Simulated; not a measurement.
GaN with arsenic replacing N — gradients around a point defect

Defect: arsenic replacing N, neutral cell, 32 atoms; a supercell of GaN (wurtzite type, P6_3mc) built from an entry of the Crystallography Open Database (COD), with the ions relaxed around the defect (PBE).

Space group P3m1 (No. 156); a = 6.3600, c = 10.3320 Å, γ = 120.00°.

```
site  Wyckoff  site symmetry       x       y       z
 Ga1       1a            3m.  0.0000  0.0000  0.9615
 Ga2       1a            3m.  0.0000  0.0000  0.4984
 Ga3       3d            .m.  0.0034  0.5017  0.0003
 Ga4       3d            .m.  0.9940  0.4970  0.5039
 Ga9       3d            .m.  0.1828  0.8172  0.2621
Ga10       3d            .m.  0.1695  0.8305  0.7435
Ga15       1c            3m.  0.6667  0.3333  0.2480
Ga16       1c            3m.  0.6667  0.3333  0.7557
  As       1a            3m.  0.0000  0.0000  0.1776
 N18       1a            3m.  0.0000  0.0000  0.6881
 N19       3d            .m.  0.0008  0.5004  0.1889
 N20       3d            .m.  0.9939  0.4969  0.6886
 N25       3d            .m.  0.1697  0.8303  0.4476
 N26       3d            .m.  0.1719  0.8281  0.9288
 N31       1c            3m.  0.6667  0.3333  0.4364
 N32       1c            3m.  0.6667  0.3333  0.9434
```

One atom of each set is listed.

All values are calculated (DFT, PBE, plane waves and PAW, scalar-relativistic, 420 eV cutoff, Γ-centred 4×4×2 k-points, Fermi–Dirac smearing 0.01 eV), not measured.

Conventions: |V_zz| ≥ |V_yy| ≥ |V_xx|, η = (V_xx − V_yy)/V_zz, C_Q = eQV_zz/h.

Moments used: Q(75As) = 311.0 mb; Q(69Ga) = 171.0 mb; Q(14N) = 20.44 mb.

The last gradient column comes from a run on the pure host: its own cell of 4 atoms at the same lattice, PBE, 12×12×7 k-points, ions relaxed with PBE. Small differences can come from the two k-meshes. Its pressure is 7 GPa.

Problem. What gradients do the nuclei at and around the defect feel?

Solution. The run is not spin-polarised.

| site | atoms alike | distance (Å) | V_zz (10²¹ V/m²) | η | C_Q (MHz) | V_zz (η) in the pure host |
| --- | --- | --- | --- | --- | --- | --- |
| As | 1 | 0.00 | 3.89 | 0.00 | 29.2 | N 0.024 (0.00) |
| Ga9 | 3 | 2.19 | 1.06 | 0.55 | 4.36 | 0.42 (0.00) |
| Ga1 | 1 | 2.23 | 3.77 | 0.00 | 15.6 | 0.42 (0.00) |
| N19 | 3 | 3.18 | -3.11 | 0.55 | -1.54 | 0.024 (0.00) |
| N26 | 3 | 3.19 | -1.70 | 0.91 | -0.841 | 0.024 (0.00) |
| Ga2 | 1 | 3.32 | 1.71 | 0.00 | 7.05 | 0.42 (0.00) |
| Ga16 | 1 | 5.70 | -0.74 | 0.00 | -3.07 | 0.42 (0.00) |
| N20 | 3 | 5.97 | -0.50 | 0.72 | -0.248 | 0.024 (0.00) |

The nearest sites are listed, then the nearest (where missing) and the farthest of each element: 8 of 16 sites, with |V_zz| up to 1.57 on the others.

Against the pure host, among the host's own atoms, the gradient tensor moves most on Ga1 at 2.23 Å, by 3.35 along its most changed direction (V_zz from 0.42 to 3.77); on N20, the farthest listed (5.97 Å), it moves by 0.52. On Ga16 the defect's part outweighs the host's, and V_zz turns sign along the same axis.

The impurity has 4 Ga at 2.19–2.23 Å; also 1 Ga at 3.32 Å.

The defect repeats with the cell of 32 atoms, so it feels its images. N19, Ga16 and N20 lie about as near to a second image as to the first, so V_zz and η there (zeros too) aren't those beside a lone defect. The relaxation keeps the site symmetry 3m of the start, so the impurity can move only along its axis; a start off the site could end lower. With a gap of 0.8 eV on this mesh, small gradients can still move by 0.1 × 10²¹ V/m² or more as the k-mesh gets denser. The cell keeps the host's lattice, and with the defect in it the PBE pressure is 17 GPa. Where η is near 1 the sign of V_zz means little.

The relaxation (6 steps) took 5.1 min of wall time (5.1 min of CPU time) and 1.1 GiB at its peak, on 1 thread of Arm Neoverse V1 (aarch64; 8 cores open to the job, memory cap 3.0 GiB, no GPU), a shared host with a load of 0.4 a core.
